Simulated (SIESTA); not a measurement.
## Ti4Ag3 in SIESTA: convergence with k mesh

Input of the first run (k mesh 2 × 2 × 1); the others differ in this setting and in those tied to it:

The input Ti4Ag3.fdf:

```
SystemName                      Ti4Ag3
SystemLabel                     Ti4Ag3
NumberOfSpecies                 2
NumberOfAtoms                   7
%block ChemicalSpeciesLabel
  1  22 Ti
  2  47 Ag
%endblock ChemicalSpeciesLabel

LatticeConstant                 1.0 Ang
%block LatticeVectors
     2.9020000000     0.0000000000     0.0000000000
     0.0000000000     2.9020000000     0.0000000000
     0.0000000000     0.0000000000    27.2310000000
%endblock LatticeVectors
AtomicCoordinatesFormat         Fractional
%block AtomicCoordinatesAndAtomicSpecies
     0.5000000000     0.5000000000     0.2754213947  1  Ti
     0.0000000000     0.0000000000     0.3502809298  2  Ag
     0.5000000000     0.5000000000     0.4251404649  1  Ti
     0.0000000000     0.0000000000     0.5000000000  2  Ag
     0.5000000000     0.5000000000     0.5748595351  1  Ti
     0.0000000000     0.0000000000     0.6497190702  2  Ag
     0.5000000000     0.5000000000     0.7245786053  1  Ti
%endblock AtomicCoordinatesAndAtomicSpecies

%block kgrid.MonkhorstPack
    2   0   0  0.0
    0   2   0  0.0
    0   0   1  0.0
%endblock kgrid.MonkhorstPack
XC.Functional                   GGA
XC.Authors                      PBE
PAO.BasisSize                   DZP
PAO.EnergyShift                 0.003 Ry
Mesh.Cutoff                     800 Ry
OccupationFunction              FD
ElectronicTemperature           0.05 eV
Slab.DipoleCorrection           vacuum
MaxSCFIterations                120
SCF.MustConverge                false
SCF.Mixer.Method                Pulay
SCF.Mixer.Weight                0.25
SCF.Mixer.History               8
SCF.DM.Tolerance                5.0e-05
SCF.H.Tolerance                 1.0e-03 eV
WriteForces                     true
Charge.Mulliken                 end
%block PAO.Basis
  Ti 5
  n=3 0 2
    3.144 0.000
  n=4 0 2
    8.756 0.000
  n=3 1 2
    3.568 0.000
  n=4 1 1
    8.756
  n=3 2 2
    6.267 0.000
  Ag 5
  n=4 0 2
    2.721 0.000
  n=5 0 2
    7.985 0.000
  n=4 1 2
    3.101 0.000
  n=5 1 1
    7.985
  n=4 2 2
    5.129 0.000
%endblock PAO.Basis
```

Potentials or basis: PseudoDojo 0.4 standard (PBE files), DZP (energy shift 0.003 Ry; two zetas on semicore shells).

Run with:

```console
$ siesta < Ti4Ag3.fdf > Ti4Ag3.out 2>&1
```

Hardware: 1 thread of Arm Neoverse V2, with other jobs on the host.

```tsv
k mesh	energy less the tightest run, at zero smearing (meV/atom)	largest force (eV/Å)	SCF cycles	CPU time (s)	peak memory (GiB)
2 × 2 × 1	152.60	0.134	32	280	0.74
4 × 4 × 1	-15.84	0.152	27	250	0.74
5 × 5 × 1	31.99	0.090	31	280	0.74
6 × 6 × 1	-10.92	0.056	26	250	0.74
8 × 8 × 1	6.19	0.109	24	240	0.74
9 × 9 × 1	4.84	0.067	22	240	0.74
11 × 11 × 1	0.00	0.067	22	250	0.74
```

Against the tightest run, the largest force stays within 0.005 eV/Å from 9 × 9 × 1 on. Not settled before the last step: the energy (to 1 meV/atom). Meshes of other sizes hit other points, so gaps and Fermi surfaces needn't settle smoothly. The tightest run that finished is the yardstick and may itself not be fully converged.

Caveat, for the tightest run too: the basis of atomic orbitals isn't converged, which shifts pressures, moduli and gaps.
